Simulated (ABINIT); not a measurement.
# TlCl: single point with PBE

Crystal: TlCl.

```
Tl Cl
1.0
     3.83400    0.00000    0.00000
     0.00000    3.83400    0.00000
     0.00000    0.00000    3.83400
Tl Cl
1 1
Direct
  0.00000 0.00000 0.00000
  0.50000 0.50000 0.50000
```

| Quantity | Value |
| --- | --- |
| Program | ABINIT 10.8.3 (patched build) |
| Task | single point |
| Functional | PBE |
| Potentials or basis | PseudoDojo NC SR PBE v0.4.1 standard |
| Cutoff | 707 eV |
| k mesh | 5 × 5 × 5 |
| Occupations | fermi-dirac, width 0.05 eV |
| Spin | no spin polarisation |

* Pressure: 1.0 GPa
* Band gap on the k mesh: 2.91 eV, direct
* Valence electrons inside the program's atomic spheres: Tl 9.37; Cl 5.01

Levels at points of the mesh, in eV from the valence-band top:
| k point | band 6 | band 7 | band 8 | band 9 | band 10 | band 11 | band 12 | band 13 | band 14 |
| --- | --- | --- | --- | --- | --- | --- | --- | --- | --- |
| (0.00, 0.00, 0.00) | -9.38 | -4.26 | -1.22 | -1.22 | -1.22 | 8.11 | 8.11 | 8.12 | 8.12 |

Wall time 11 s on 1 thread of Arm Neoverse V1, on a shared host, peak memory 0.07 GiB.

Caveat: spin-orbit coupling is left out, which as a rule narrows the gap of such compounds by several tenths of an eV; an odd mesh through Γ misses points on the zone boundary, where band edges often lie.
